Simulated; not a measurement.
# YbP: changes ranked by their effect on the pressure

```
CELL_PARAMETERS angstrom
0.00000 2.77575 2.77575
2.77575 0.00000 2.77575
2.77575 2.77575 0.00000
ATOMIC_POSITIONS crystal
Yb 0.50000 0.50000 0.50000
P 0.00000 0.00000 0.00000
```

Atoms are numbered in the order listed.

The cell is COD entry 1539819, as deposited and not checked against the literature; nothing was relaxed.

Semilocal functionals without a Hubbard term describe localised f shells poorly; where the shell is localised, the real material differs.

These are results of DFT, PBE, all-electron LAPW, scalar-relativistic, not measurements.

Settings: a Γ-centred 13×13×13 k mesh, Fermi–Dirac smearing of 0.03 eV, basis error target 0.25 meV/atom, no spin polarisation.

Spin–orbit coupling is off unless a change turns it on.

In this reference run the pressure is 2.4 GPa (positive in compression). Each change below is made alone, on the same k mesh, with fractional coordinates held unless an atom is moved; x, y and z are the Cartesian axes.

(1) One change shifts the pressure by +10.9 GPa. Which?
A. no relativity
B. functional r2scan
C. functional pbesol
D. atom 1 (Yb) moved by (0.0173, 0.0173, 0.0173) Å
E. volume scaled by 0.98
F. volume scaled by 1.02

Answers

(1) A. The others give: volume scaled by 0.98, +1.6 GPa; functional r2scan, -0.4 GPa; functional pbesol, -3.8 GPa; atom 1 (Yb) moved by (0.0173, 0.0173, 0.0173) Å, 0.0 GPa; volume scaled by 1.02, -1.4 GPa.

Timing: 7 timed runs behind this (inputs of 2 atoms) took 31 s to 3 min of wall time each (median 51 s), on one thread (processor not recorded). The program was a development build.
